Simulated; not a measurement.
Property card for ZrGeSe

Computed with DFT r2SCAN, scalar-relativistic, plane waves, PAW.

Plane waves to 500 eV, a k mesh through Γ of 10×10×4 on the computed 6-atom cell and Gaussian smearing (0.10 eV); no spin polarisation.

The structure is relaxed at this level of theory with its symmetry kept. Whether it is the stable form of this composition wasn't checked.

The structure is tetragonal, space group P4/nmm (No. 129). The conventional cell has a = 3.718 Å, b = 3.718 Å, c = 8.378 Å, α = 90.00°, β = 90.00°, γ = 90.00°. Around Zr (site symmetry 4mm) lie 5 Se at 2.80 to 3.03 Å and 4 Ge at 2.87 Å. Ge (site symmetry -4m2) has 4 Ge at 2.63 Å and 4 Zr at 2.87 Å as nearest neighbours. Se (site symmetry 4mm) is surrounded by 5 Zr at 2.80 to 3.03 Å.

| Item | Value |
| --- | --- |
| Volume per atom | 19.30 Å³ |
| Formation energy from the elements' standard states (uncorrected) | -1.181 eV/atom |
| Generalised Kohn–Sham band gap | none (metal) |
| Density of states at the Fermi level | 0.18 states/eV per cell (so small that it hangs on the mesh: a semimetal, or crossings between mesh points) |
| Löwdin character within 0.5 eV of the Fermi level | Zr 4d 66 %, Ge 4p 15 %, Se 4p 9 % |
| Bader charges (e) | Zr (2 in the cell) 1.74, Ge (2 in the cell) -0.62, Se (2 in the cell) -1.11 |

Cost: 9 runs of about 38 core-minutes in all, on Arm Neoverse V2 (shared hosts).